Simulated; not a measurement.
## Cs₂O: enthalpy against pressure

Cs₂O, R-3m, a = 4.111 Å, c = 20.725 Å. The structure is a COD entry; whether it is the stable form wasn't checked. The program: PBEsol, PAW, 420 eV, Γ-centred 9×9×9 mesh on 3 atoms, Gaussian smearing 0.02 eV; no spin polarisation. Cell and atoms are relaxed at each pressure, and no other structure is tried, so the rows at high pressure may lie past a change of phase. y is the enthalpy over the state at zero pressure; there V0 = 33.708 Å³/atom. The pressures are the targets, met within 0.05 GPa.

```
P (GPa) y (eV/atom)
    0.0       0.0000
    3.0       0.5589
    8.0            ?
   15.0       2.3929
   30.0       4.3322
   60.0       7.6807
```

Q: Fit y = c1 P + c2 P² + c3 P³ to the other rows, say what c1 and c2 mean, and predict the missing value.

A: Least squares on the rows shown. y = 0.18179 P − 0.0016052 P² + 1.1817×10⁻⁵ P³. Since dH/dP = V, c1 is V0: 0.18179 eV/GPa × 160.2 = 29.123 Å³ against 33.708; c2 = −V0/(2B0) gives B0 = 57 GPa, where a Birch–Murnaghan fit to the volumes of the same runs (not shown) gives 7.6 GPa. The volume falls by 51 % over the range, most steeply at the start, which a cubic can't follow: here c1 isn't V0 and c2 doesn't give B0. Above P = −c2/(3 c3) = 45 GPa the cubic's slope, the volume, would rise with pressure, so the form fails there. At P = 8.0 the fit asked for gives 1.3576 eV/atom. The run gave 1.3719 eV/atom, so the fit is 0.0143 eV/atom too low, within the rms miss on the fitted rows (0.0153 eV/atom).

Run times: 12 of the runs behind this (inputs of 3 atoms) took 3.3 to 44 s of wall time each (median 12 s), on one thread (processor not recorded). Of these: PBEsol cell relaxation, 44 s. Launch command: `dft run input.yaml --threads 1 --pin off --max-ram 1331MiB --backend cpu --events-out ev --progress --plain --runs-dir out`. The program was a development build.
